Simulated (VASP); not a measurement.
**MnPt3 under changes of volume**

One of the cells (14.527 Å³/atom); the others are scaled copies at fixed shape and fractional positions:

```
Pt Mn
1.0
     3.87325    0.00000    0.00000
     0.00000    3.87325    0.00000
     0.00000    0.00000    3.87325
Pt Mn
3 1
Direct
  0.50000 0.50000 0.00000
  0.50000 0.00000 0.50000
  0.00000 0.50000 0.50000
  0.00000 0.00000 0.00000
```

* Program: VASP 6.6.1
* Functional: PBEsol
* Potentials or basis: VASP PAW PBE potentials, release 64 (Pt, Mn_pv)
* Cutoff: 520 eV
* k mesh: 6 × 6 × 6
* Occupations: fermi-dirac, width 0.05 eV
* Spin: collinear spin, ferromagnetic start
* Starting moments: [0.0, 0.0, 0.0, 4.0] μB

```tsv
volume (Å³/atom)	energy over the lowest point (meV/atom)	pressure (GPa)	moment (μB per cell)
13.946	19.56	11.2	4.03
14.236	4.69	5.2	4.07
14.527	0.00	0.0	4.11
14.817	4.25	-4.7	4.14
15.108	?	?	?
```

**Question.** What does the run at 15.108 Å³/atom give?

**Answer.** Energy over the lowest point 16.47 meV/atom; pressure -8.8 GPa; moment 4.17 μB per cell.

Worked out: A Birch-Murnaghan fit of order 2 (a polynomial in V^(-2/3)) to the other rows has its minimum at 14.53 Å³/atom with B0 = V·E''(V) = 251 GPa. It gives 16.84 meV/atom at 15.108 Å³/atom, against the run's 16.47, and -dE/dV = -9.1 GPa, against -8.8. A straight line through the other rows of the moment, of slope 0.127 μB per Å³/atom, extrapolates to 4.18 μB, against the run's 4.17.

Energies are extrapolated to zero smearing.

Caveats: the PAW data sets were made with another functional, which shifts forces and pressure a little.

Timing: 5 timed runs behind this (PBEsol equation of state; inputs of 4 atoms) took 21 to 31 s of wall time each (median 27 s), on 2 MPI ranks of Intel Xeon 6975P-C (Granite Rapids). Launch command: `mpirun -np 2 vasp_std > vasp.out`. The hosts were shared with other jobs.
